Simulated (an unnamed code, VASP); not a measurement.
**One calculation of SiS2, two programs**

Contents of INCAR:

```
  PREC = Accurate
  ENCUT = 520
  EDIFF = 1E-7
  ISMEAR = -1
  SIGMA = 0.05
  LREAL = False
  LASPH = True
  NELM = 100
  ALGO = Normal
  ISIF = 2
  LWAVE = False
  LCHARG = False
  GGA = PE
  NBANDS = 25
```

The input KPOINTS:

```
Automatic mesh
0
Gamma
  7 7 7
```

Contents of POSCAR:

```
SiS2
1.0
   -2.7228719436      2.7228719436      4.2484452433
    2.7228719436     -2.7228719436      4.2484452433
    2.7228719436      2.7228719436     -4.2484452433
S Si
4 2
Direct
    0.6579888700      0.6250000000      0.5329888700
    0.3750000000      0.9079888700      0.0329888700
    0.8750000000      0.3420111300      0.9670111300
    0.0920111300      0.1250000000      0.4670111300
    0.0000000000      0.0000000000      0.0000000000
    0.7500000000      0.2500000000      0.5000000000
```

Contents of input.yaml:

```yaml
crystal:
  lattice:
    - [-2.7228719436, 2.7228719436, 4.2484452433]
    - [2.7228719436, -2.7228719436, 4.2484452433]
    - [2.7228719436, 2.7228719436, -4.2484452433]
  atoms:
    - { symbol: S, position: [0.65798887, 0.625, 0.53298887] }
    - { symbol: S, position: [0.375, 0.90798887, 0.03298887] }
    - { symbol: S, position: [0.875, 0.34201113, 0.96701113] }
    - { symbol: S, position: [0.09201113, 0.125, 0.46701113] }
    - { symbol: Si, position: [0.0, 0.0, 0.0] }
    - { symbol: Si, position: [0.75, 0.25, 0.5] }
hamiltonian:
  xc: pbe
  pseudopotentials: { kind: paw }
kpoints:
  mp_grid: { grid: [7, 7, 7] }
scf:
  occupations: { method: fermi_dirac, width: 0.05 }
output:
  forces: true
  stress: true
  eigenvalues: true
  write_density: true
  write_potential: true
  elf: true
  volumetric_format: npy
```

Change from the starting cell: volume scaled by 0.94.

Alike in both runs: task single point; functional PBE; k mesh 7 × 7 × 7; occupations fermi-dirac, width 0.05 eV; no spin polarisation.

```csv
,VASP,unnamed code
version,VASP 6.6.1,unnamed code
potentials or method,"VASP PAW PBE potentials, release 64 (S, Si)",unnamed-code PAW
plane-wave cutoff (eV),520,420
valence electrons in the cell,32,32
```

The unnamed code gave:

| Property | Result |
| --- | --- |
| gap on the k mesh at the Fermi level (eV) | 3.15 |
| least direct gap on the mesh (eV) | 3.24 |
| pressure (GPa) | 8.0 |
| largest component of the traceless stress (GPa) | 1.30 |
| rms of the force components (eV/Å) | 0.473 |

Task: Estimate VASP's values.

Result: gap on the k mesh at the Fermi level (eV): 3.17; least direct gap on the mesh (eV): 3.26; pressure (GPa): 7.7; largest component of the traceless stress (GPa): 1.23; rms of the force components (eV/Å): 0.454.

Atom by atom the forces differ by 0.019 eV/Å (rms over components). The functional is the same, so the differences come from potentials, cutoffs and numerics.

Caveats: an odd mesh through Γ misses points on the zone boundary, where band edges often lie (VASP); odd divisions of the mesh miss points on the zone boundary, where band edges often lie, so the gap on the mesh can be too wide (unnamed code); forces of over 1 eV/Å show positions far from the minimum, so gaps and moduli don't describe the material at rest (unnamed code).

Cost of the runs:

- unnamed code: 7.4 s of wall time on 2 threads of an Arm Neoverse V1, started by `dft run input.yaml --threads 2 --pin off --max-ram 5120MiB --backend cpu --events-out ev --progress --plain --runs-dir out`.

Each run was timed once on a shared host, so it is rough. A time includes anything else that the run computed. The unnamed code was a development build. These times show the scale of the cost.
